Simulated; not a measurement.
TiRh:

```
CELL_PARAMETERS angstrom
2.98800 0.00000 0.00000
0.00000 2.98800 0.00000
0.00000 0.00000 3.35000
ATOMIC_POSITIONS crystal
Rh 0.00000 0.00000 0.00000
Ti 0.50000 0.50000 0.50000
```

Base run:

```yaml
Program: an electronic-structure code
Functional: LDA
Potentials_or_basis: all-electron LAPW, scalar-relativistic
Cutoff: 263 eV (chosen from the basis error)
Basis_error_allowed: 0.001 eV/atom
k_mesh: 9 × 9 × 8
Occupations: fermi-dirac, width 0.05 eV
Spin: no spin polarisation
```

Its results: pressure -11.9 GPa.

Task: The run is repeated on the same cell with these changes: functional from LDA to r2SCAN. What comes out?

Result: Pressure -3.0 GPa.

Of two timed runs behind this, the shorter needed 17 s of wall time and the longer 25 s, on one thread of Intel Xeon 6975P-C (Granite Rapids) or Intel Xeon at 2.7 GHz. Shared hosts; development build.
